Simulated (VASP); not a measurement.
Runs of VASP 6.6.1 on InTe. All rows change the cell; the cell of one of them follows. Symmetry: Amm2, No. 38, orthorhombic system. The conventional cell has a = 3.610 Å, b = 5.105 Å, c = 5.105 Å, α = 90.00°, β = 90.00°, γ = 90.00°. In (site symmetry mm2) is surrounded by 8 Te at 2.97 to 3.29 Å. Te (site symmetry mm2) is surrounded by 8 In at 2.97 to 3.29 Å. 

```csv
task,cell,gap on the mesh (eV),pressure (GPa),largest force (eV/Å)
electric field gradients,"atom 1 (In) moved by [0.141421, 0.141421, 0.0] A, PAW files",none,14.9,0.51
electric field gradients,"z stretched by +3 % at fixed volume, crystal datasets",none,14.0,-
single point,"atom 1 (In) moved by [0.141421, 0.141421, 0.0] A",none,(a),0.51
electric field gradients,"z stretched by +3 % at fixed volume, PAW files",none,14.0,-
```

Alike in all rows: level PBE; potentials or basis VASP PAW PBE potentials, release 64 (In_d, Te); no spin polarisation; k mesh 10 × 10 × 10; cutoff (eV) 520; smearing fermi-dirac 0.05 eV.

Question: Fill in the values left out.

Answer: (a) 15.0.

Caveats: so large a pressure means that the cell lies far from this level's equilibrium, or that cutoff or potentials fall short (some runs).

A k mesh can miss the band edges, and the runs leave out spin-orbit coupling on In, Te.

A gap of «none» marks a metal or a gap under the smearing width.

Run times: 4 timed runs behind this (inputs of 2 atoms) needed 55 s to 2.2 min of wall time each, on one MPI rank of Intel Xeon Platinum 8488C (Sapphire Rapids). Of these: PBE single point, 74 s. Launch command: `mpirun -np 1 vasp_std > vasp.out`. The hosts were shared with other jobs.
